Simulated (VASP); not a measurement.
# GaAs (Pmm2) in VASP: further runs

Aim: see how the results for GaAs move with the level of theory and the settings. Levels: PBE, PBEsol. Tasks: single point.

Program: VASP 6.6.1. These are calculated values, not measurements. Logs are shortened: lines on timing, memory, paths and dates and some standing lists are left out, and cuts for length are marked.

## (1) The crystal as given

The structure is orthorhombic, space group Pmm2 (No. 25). The conventional cell has a = 2.675 Å, b = 5.269 Å, c = 2.822 Å, α = 90.00°, β = 90.00°, γ = 90.00°. Around As (site symmetry mm2) lie 4 As at 2.68 to 2.82 Å and 2 Ga at 2.82 Å. Ga (site symmetry mm2) has 4 Ga at 2.68 to 2.82 Å and 2 As at 2.82 Å as nearest neighbours.

Measurements of this composition are mostly on another form, of space group No. 216.

## (2) Single point, PBE

The input, INCAR:

```
SYSTEM = GaAs
PREC     = Accurate       ! precision mode
ENCUT    = 500            ! plane-wave cutoff, eV
EDIFF    = 1E-7           ! SCF threshold, eV
ISMEAR   = 0              ! smearing method
SIGMA    = 0.02           ! smearing width, eV
LREAL    = .FALSE.        ! projectors in reciprocal space
LASPH    = .TRUE.         ! aspherical terms in the spheres
NELM     = 60             ! most SCF steps
ALGO     = Normal         ! electronic algorithm
ISIF     = 2              ! what is computed and relaxed
LWAVE    = .FALSE.        ! write WAVECAR
LCHARG   = .FALSE.        ! write CHGCAR
GGA      = PE             ! functional
NBANDS   = 16             ! bands
```

The input, KPOINTS:

```
regular mesh
0
G
  6 3 6
  0 0 0
```

The input, POSCAR:

```
GaAs
1.0
    2.6750630000      0.0000000000      0.0000000000
    0.0000000000      5.2694780000      0.0000000000
    0.0000000000      0.0000000000      2.8221000000
As Ga
1 1
Direct
    0.0000000000      0.0000000000      0.0006130000
    0.0000000000      0.5000000000      0.6493870000
```

Potentials or basis: VASP PAW PBE potentials, release 64 (As_GW, Ga_d_GW).

The run is started by

```
> cat potpaw_PBE.64/As_GW/POTCAR potpaw_PBE.64/Ga_d_GW/POTCAR > POTCAR
> mpirun -np 1 vasp_std > vasp.out
```

OUTCAR:

```text
SYSTEM = GaAs
   PREC = Accurate
   ENCUT = 500
   EDIFF = 1E-7
   ISMEAR = 0
   LREAL = .FALSE.
   LASPH = .TRUE.
   NELM = 60
   ISIF = 2
   GGA = PE

 ion  position               nearest neighbor table
   1  0.000  0.000  0.001-   2 2.82   2 2.82
   2  0.000  0.500  0.649-   1 2.82   1 2.82

  LATTYP: Found a simple orthorhombic cell.
 ALAT       =     2.6750630000
 B/A-ratio  =     1.0549658083
 C/A-ratio  =     1.9698519250

  Lattice vectors:

 A1 = (  -2.6750630000,   0.0000000000,   0.0000000000)
 A2 = (   0.0000000000,   0.0000000000,   2.8221000000)
 A3 = (   0.0000000000,   5.2694780000,   0.0000000000)

Analysis of symmetry for initial positions (statically):
=====================================================================
 Subroutine PRICEL returns:
 Original cell was already a primitive cell.

 Routine SETGRP: Setting up the symmetry group for a
 simple orthorhombic supercell.

 Subroutine GETGRP returns: Found  4 space group operations
 (whereof  4 operations were pure point group operations)
 out of a pool of  8 trial point group operations.

The static configuration has the point symmetry C_2v.

Analysis of symmetry for dynamics (positions and initial velocities):
=====================================================================
 Subroutine PRICEL returns:
 Original cell was already a primitive cell.

 Routine SETGRP: Setting up the symmetry group for a
 simple orthorhombic supercell.

 Subroutine GETGRP returns: Found  4 space group operations
 (whereof  4 operations were pure point group operations)
 out of a pool of  8 trial point group operations.

The dynamic configuration has the point symmetry C_2v.

 Subroutine INISYM returns: Found  4 space group operations
 (whereof  4 operations are pure point group operations),
 and found     1 'primitive' translations

----------------------------------------------------------------------------------------

                                     Primitive cell

  volume of cell :      39.7808

  direct lattice vectors                    reciprocal lattice vectors
     2.675063000  0.000000000  0.000000000     0.373822972  0.000000000  0.000000000
     0.000000000  5.269478000  0.000000000     0.000000000  0.189772118  0.000000000
     0.000000000  0.000000000  2.822100000     0.000000000  0.000000000  0.354346054

  length of vectors
     2.675063000  5.269478000  2.822100000     0.373822972  0.189772118  0.354346054

  position of ions in fractional coordinates (direct lattice)
     0.000000000  0.000000000  0.000613000
     0.000000000  0.500000000  0.649387000

  ion indices of the primitive-cell ions
   primitive index   ion index
                 1           1
                 2           2

----------------------------------------------------------------------------------------

 KPOINTS: regular mesh

Automatic generation of k-mesh.
 Grid dimensions read from file:
 generate k-points for:    6    3    6

 Generating k-lattice:

  Cartesian coordinates                     Fractional coordinates (reciprocal lattice)
     0.062303829  0.000000000  0.000000000     0.166666667  0.000000000  0.000000000
     0.000000000  0.063257373  0.000000000     0.000000000  0.333333333  0.000000000
     0.000000000  0.000000000  0.059057676     0.000000000  0.000000000  0.166666667

  Length of vectors
     0.062303829  0.063257373  0.059057676

  Shift w.r.t. Gamma in fractional coordinates (k-lattice)
     0.000000000  0.000000000  0.000000000

 Subroutine IBZKPT returns following result:
 ===========================================

 Found     32 irreducible k-points:

 Following reciprocal coordinates:
            Coordinates               Weight
  0.000000  0.000000  0.000000      1.000000
  0.166667  0.000000  0.000000      2.000000
  0.333333  0.000000  0.000000      2.000000
  0.500000  0.000000  0.000000      1.000000
  0.000000  0.333333  0.000000      2.000000
  0.166667  0.333333  0.000000      4.000000
[... 16 lines left out ...]
  0.333333  0.333333  0.333333      8.000000
  0.500000  0.333333  0.333333      4.000000
 [... further k-points ...]
   k-points           NKPTS =     32   k-points in BZ     NKDIM =     32   number of bands    NBANDS=     16
   number of dos      NEDOS =    301   number of ions     NIONS =      2
   total plane-waves  NPLWV =  19200
   dimension x,y,z NGX =    20 NGY =   40 NGZ =   24
   dimension x,y,z NGXF=    40 NGYF=   80 NGZF=   48
   ions per type =               1   1
   NGX,Y,Z   is equivalent  to a cutoff of  12.43, 12.62, 14.14 a.u.
   NGXF,Y,Z  is equivalent  to a cutoff of  24.86, 25.24, 28.28 a.u.
 SYSTEM =  GaAs
   PREC   = accura    normal or accurate (medium, high low for compatibility)
   ISTART =      0    job   : 0-new  1-cont  2-samecut
   ICHARG =      2    charge: 1-file 2-atom 10-const
   ISPIN  =      1    spin polarized calculation?
   LNONCOLLINEAR =      F non collinear calculations
   LSORBIT =      F    spin-orbit coupling
   LASPH  =      T    aspherical Exc in radial PAW
   ENCUT  =  500.0 eV  36.75 Ry    6.06 a.u.   4.88  9.61  5.15*2*pi/ulx,y,z
   NELM   =     60;   NELMIN=  2; NELMDL= -5     # of ELM steps
   EDIFF  = 0.1E-06   stopping-criterion for ELM
   LREAL  =      F    real-space projection
   EDIFFG = 0.1E-05   stopping-criterion for IOM
   NSW    =      0    number of steps for IOM
   IBRION =     -1    ionic relax: 0-MD 1-quasi-New 2-CG
   NFREE  =      0    steps in history (QN), initial steepest desc. (CG)
   ISIF   =      2    stress and relaxation
   ISYM   =      2    0-nonsym 1-usesym 2-fastsym
   POTIM  = 0.5000    time-step for ionic-motion
   TEBEG  =    0.0;   TEEND  =   0.0 temperature during run
   PSTRESS=    0.0 pullay stress
   NELECT =      18.0000    total number of electrons
   NUPDOWN=      -1.0000    fix difference up-down
   EMIN   =  10.00;   EMAX   =-10.00  energy-range for DOS
   EFERMI =   0.00;   METHOD = LEGACY
   ISMEAR =     0;   SIGMA  =   0.02  broadening in eV -4-tet -1-fermi 0-gaus
   EFERMI_NEDOS =   21; number of points for ismear=-14 and -15
   IALGO  =     38    algorithm
   IMIX   =      4    mixing-type and parameters
     AMIX     =   0.40;   BMIX     =  1.00
     AMIX_MAG =   1.60;   BMIX_MAG =  1.00
  volume/ion in A,a.u.               =      19.89       134.23
  Fermi-wavevector in a.u.,A,eV,Ry     =   1.256824  2.375052 21.491839  1.579606
  Thomas-Fermi vector in A             =   2.390513
   LORBIT       =      0    0 simple, 1 ext, 2 COOP (PROOUT), +10 PAW based schemes
   GGA     = PE    functional components
   LHFCALC =     F    Hartree Fock is set to
   AEXX    =    0.0000 exact exchange contribution
   IVDW    =     0    specifies the selected vdW correction
   LEPSILON=     F    determine dielectric tensor
   LRPA    =     F    only Hartree local field effects (RPA)
 non-spin polarized calculation
 Gauss-broadening in eV      SIGMA  =   0.02
  energy-cutoff  :      500.00
  volume of cell :       39.78
 maximum number of plane-waves:      1028
 NGX is ok and might be reduce to    20
   NGX =  9   NGY = 19   NGZ = 11

 number of electron      17.9999998 magnetization

 Free energy of the ion-electron system (eV)
  ---------------------------------------------------
  ext. energy  EPLUGINS =         0.00000000
  ---------------------------------------------------
  free energy    TOTEN  =        -7.50946559 eV

  energy without entropy =       -7.50920267  energy(sigma->0) =       -7.50933413

 E-fermi :   5.4724     XC(G=0): -10.6725

 val. band max:        5.4704800013   @ k =   0.3333   0.0000   0.5000
 cond. band min:       5.5319921383   @ k =   0.5000   0.3333   0.5000
 fundamental gap:      0.0615121370
 Fermi energy:         5.4723727434

 k-point     1 :       0.0000    0.0000    0.0000
  band No.  band energies     occupation
      1      -9.7930      2.00000
      2      -9.6974      2.00000
      3      -9.4515      2.00000
      4      -9.3630      2.00000
      5      -9.3189      2.00000
      6      -8.4474      2.00000
[... 8 lines left out ...]
     15      16.9940      0.00000
     16      17.5158      0.00000

 k-point     2 :       0.1667    0.0000    0.0000
  band No.  band energies     occupation
      1      -9.7270      2.00000
      2      -9.6360      2.00000
      3      -9.4465      2.00000
      4      -9.4185      2.00000
      5      -9.3602      2.00000
      6      -7.9143      2.00000
[... 8 lines left out ...]
     15      16.7084      0.00000
     16      17.7464      0.00000

 k-point     3 :       0.3333    0.0000    0.0000
  band No.  band energies     occupation
      1      -9.6788      2.00000
      2      -9.5260      2.00000
      3      -9.4435      2.00000
      4      -9.4419      2.00000
      5      -9.4363      2.00000
      6      -6.3925      2.00000
[... 8 lines left out ...]
     15      18.2977      0.00000
     16      19.1540      0.00000

 k-point     4 :       0.5000    0.0000    0.0000
  band No.  band energies     occupation
      1      -9.6637      2.00000
      2      -9.5777      2.00000
      3      -9.4823      2.00000
      4      -9.4312      2.00000
      5      -9.3421      2.00000
      6      -4.9500      2.00000
[... 8 lines left out ...]
     15      19.3575      0.00000
     16      19.7959      0.00000
[... 324 lines left out ...]
 k-point    22 :       0.1667    0.3333    0.3333
  band No.  band energies     occupation
      1      -9.5973      2.00000
      2      -9.5766      2.00000
      3      -9.4823      2.00000
      4      -9.4490      2.00000
      5      -9.4071      2.00000
      6      -6.0138      2.00000
[... 8 lines left out ...]
     15      17.1195      0.00000
     16      17.9383      0.00000

 k-point    23 :       0.3333    0.3333    0.3333
  band No.  band energies     occupation
      1      -9.5669      2.00000
      2      -9.5534      2.00000
      3      -9.5077      2.00000
      4      -9.4735      2.00000
      5      -9.3510      2.00000
      6      -4.5105      2.00000
[... 8 lines left out ...]
     15      14.6017      0.00000
     16      15.6885      0.00000

 k-point    24 :       0.5000    0.3333    0.3333
  band No.  band energies     occupation
      1      -9.6210      2.00000
      2      -9.5577      2.00000
      3      -9.5409      2.00000
      4      -9.4646      2.00000
      5      -9.2374      2.00000
      6      -3.0807      2.00000
[... 8 lines left out ...]
     15      12.9153      0.00000
     16      13.8984      0.00000

 [... further k-points ...]

------------------------ aborting loop because EDIFF is reached ----------------------------------------

  FORCE on cell =-STRESS in cart. coord.  units (eV):
  Direction    XX          YY          ZZ          XY          YZ          ZX
  --------------------------------------------------------------------------------------
  -------------------------------------------------------------------------------------
  Total        0.0651517      0.3292936     -0.5258651      0.0000000      0.0000000      0.0000000
  in kB        2.6239901     13.2623317    -21.1792670      0.0000000      0.0000000      0.0000000
  external PRESSURE =      -1.7643151 kB  Pullay stress =       0.0000000 kB

 VOLUME and BASIS-vectors are now :
 -----------------------------------------------------------------------------
  energy-cutoff  :      500.00
  volume of cell :       39.78
      direct lattice vectors                 reciprocal lattice vectors
     2.675063000  0.000000000  0.000000000     0.373822972  0.000000000  0.000000000
     0.000000000  5.269478000  0.000000000     0.000000000  0.189772118  0.000000000
     0.000000000  0.000000000  2.822100000     0.000000000  0.000000000  0.354346054

 POSITION                                       TOTAL-FORCE (eV/Angst)
 -----------------------------------------------------------------------------------
      0.00000      0.00000      0.00173         0.000000      0.000000     -0.074597
      0.00000      2.63474      1.83264         0.000000      0.000000      0.074597
 -----------------------------------------------------------------------------------
    total drift:                                0.000000     -0.000000     -0.000106

  FREE ENERGIE OF THE ION-ELECTRON SYSTEM (eV)
  ---------------------------------------------------
  free  energy   TOTEN  =        -7.5094655940 eV

  energy  without entropy=       -7.5092026717  energy(sigma->0) =       -7.50933413
```

Run time: 12 s. Hardware: 1 thread of Intel Xeon Platinum 8488C (Sapphire Rapids), shared host; peak memory 0.16 GiB.

Results:

* Free energy: -7.5095 eV
* Pressure: -0.2 GPa
* Largest force: 0.075 eV/Å
* Band gap on the k mesh: none (metal or under the smearing width)

Forces in eV/Å, atoms in the order of the input:
```
As   0.000  0.000 -0.075
Ga   0.000  0.000  0.075
```

Caveat: the k mesh is coarse (spacing up to 0.40 Å⁻¹), so the values aren't converged; the cutoff is under 1.25 times the usual one of these potentials, so pressure, stress and relaxed cells hold a basis-set (Pulay) error.

## (3) Single point, PBE

The input, INCAR:

```
SYSTEM = GaAs
PREC = Accurate
ENCUT = 500
EDIFF = 1E-6
ISMEAR = 0
SIGMA = 0.02
LREAL = .FALSE.
LASPH = .TRUE.
NELM = 80
ALGO = Normal
ISIF = 2
LWAVE = .FALSE.
LCHARG = .FALSE.
GGA = PE
```

The input, KPOINTS:

```
Automatic mesh
0
G
  6 3 6
  0 0 0
```

POSCAR is that of step 2.

Potentials or basis: VASP PAW PBE potentials, release 64 (As_GW, Ga_d_GW).

The run is started by

```
> cat potpaw_PBE.64/As_GW/POTCAR potpaw_PBE.64/Ga_d_GW/POTCAR > POTCAR
> mpirun -np 1 vasp_std > vasp.out
```

Wall time 12 s (1 thread of Intel Xeon Platinum 8259CL at 2.50GHz (Skylake/Cascade Lake), shared host); peak memory 0.16 GiB.

The run converged. Its results:

```yaml
Free_energy: -7.5095 eV
Pressure: -0.2 GPa
Largest_force: 0.075 eV/Å
Band_gap_on_the_k_mesh: none (metal or under the smearing width)
```

Forces in eV/Å, atoms in the order of the input:
```
As   0.000  0.000 -0.075
Ga   0.000  0.000  0.075
```

Stress tensor (GPa, compression positive):
```
 0.25  0.00  0.00
 0.00  1.31  0.00
 0.00  0.00 -2.12
```

Levels at points of the mesh, in eV from the Fermi level:
```
           k point  band 7  band 8  band 9  band 10  band 11  band 12
(0.00, 0.00, 0.00)   -7.85   -5.66    3.59     5.37     6.81     7.56
(0.50, 0.00, 0.00)   -6.26   -3.24   -2.57    -1.79     3.37     6.04
(0.00, 0.00, 0.50)   -6.93   -3.31   -2.32    -2.19     1.03     7.37
(0.50, 0.00, 0.50)   -3.77   -3.63   -0.02     0.51     1.21     1.53
```

Caveat: the k mesh is coarse (spacing up to 0.40 Å⁻¹), so the values aren't converged; the cutoff is under 1.25 times the usual one of these potentials, so pressure, stress and relaxed cells hold a basis-set (Pulay) error.

## (4) Single point, PBEsol

The input, INCAR:

```
SYSTEM = GaAs
PREC = Accurate ; ENCUT = 1400
EDIFF = 1E-8 ; ISMEAR = 0
SIGMA = 0.05 ; LREAL = .FALSE.
LASPH = .TRUE. ; NELM = 100
ALGO = Normal ; ISIF = 2
LWAVE = .FALSE. ; LCHARG = .FALSE.
GGA = PS ; NBANDS = 16
ADDGRID = .FALSE.
```

The input, KPOINTS:

```
Automatic mesh
0
G
  14 8 14
  0 0 0
```

POSCAR is that of step 3.

Potentials or basis: VASP PAW PBE potentials, release 64 (As, Ga_h).

The run is started by

```
> cat potpaw_PBE.64/As/POTCAR potpaw_PBE.64/Ga_h/POTCAR > POTCAR
> mpirun -np 1 vasp_std > vasp.out
```

Run time: 5.8 min. Hardware: 1 thread of Intel Xeon 6975P-C (Granite Rapids), shared host; peak memory 1 GiB.

Results (log left out):

```yaml
Free_energy: -8.2700 eV
Pressure: -3.4 GPa
Largest_force: 0.046 eV/Å
Band_gap_on_the_k_mesh: none (metal or under the smearing width)
```

Forces in eV/Å, atoms in the order of the input:
```
As   0.000  0.000 -0.046
Ga   0.000  0.000  0.046
```

Stress tensor (GPa, compression positive):
```
-4.05  0.00  0.00
 0.00 -3.22  0.00
 0.00  0.00 -3.04
```

Levels at points of the mesh, in eV from the Fermi level:
| k point | band 6 | band 7 | band 8 | band 9 | band 10 | band 11 | band 12 | band 13 |
| --- | --- | --- | --- | --- | --- | --- | --- | --- |
| (0.00, 0.00, 0.00) | -13.70 | -7.64 | -5.46 | 3.83 | 5.59 | 7.01 | 7.78 | 9.97 |
| (0.50, 0.00, 0.00) | -10.18 | -6.08 | -3.02 | -2.35 | -1.59 | 3.52 | 6.29 | 10.14 |
| (0.00, 0.50, 0.00) | -13.47 | -9.55 | -0.56 | 0.73 | 3.97 | 5.76 | 8.63 | 8.89 |
| (0.50, 0.50, 0.00) | -10.06 | -5.67 | -5.29 | -2.88 | 2.83 | 4.47 | 6.42 | 7.78 |
| (0.00, 0.00, 0.50) | -10.84 | -6.70 | -3.09 | -2.12 | -1.97 | 1.21 | 7.57 | 12.40 |
| (0.50, 0.00, 0.50) | -7.25 | -3.58 | -3.37 | 0.17 | 0.73 | 1.42 | 1.77 | 4.44 |
| (0.00, 0.50, 0.50) | -10.66 | -5.92 | -5.49 | -3.95 | 2.39 | 4.36 | 7.61 | 7.62 |
| (0.50, 0.50, 0.50) | -7.09 | -3.47 | -3.04 | -1.46 | 0.11 | 0.27 | 3.42 | 4.58 |

Caveat: the PAW data sets were made with another functional, which shifts forces and pressure a little.

## (5) The reference run

An earlier run on the cell as given: functional PBE; potentials or basis VASP PAW PBE potentials, release 64 (As, Ga_d); cutoff 520 eV; k mesh 10 × 5 × 9; occupations fermi-dirac, width 0.05 eV; no spin polarisation.

* Pressure: 0.1 GPa
* Largest force: 0.059 eV/Å
* Band gap on the k mesh: none (metal or under the smearing width)

## (6) Summary

```csv
level,potentials or basis,k mesh,cutoff (eV),smearing,mesh quality,gap on the mesh (eV),pressure (GPa),largest force (eV/Å)
PBE,"VASP PAW PBE potentials, release 64 (As_GW, Ga_d_GW)",6 × 3 × 6,500,gaussian 0.02 eV,coarse,none,-0.2,0.07
PBEsol,"VASP PAW PBE potentials, release 64 (As, Ga_h)",14 × 8 × 14,1400,gaussian 0.05 eV,not flagged,none,-3.4,0.05
PBE,"VASP PAW PBE potentials, release 64 (As, Ga_d)",10 × 5 × 9,520,fermi-dirac 0.05 eV,not flagged,none,0.1,0.06
```

Alike in all rows: task single point; no spin polarisation; cell as given.

Caveats: some runs use coarse meshes; the cutoff is under 1.25 times the usual one of these potentials, so pressure, stress and relaxed cells hold a basis-set (Pulay) error (some runs); the PAW data sets were made with another functional, which shifts forces and pressure a little (some runs).

Total energies depend on the potentials used, so only differences within one code and one set of settings carry meaning.
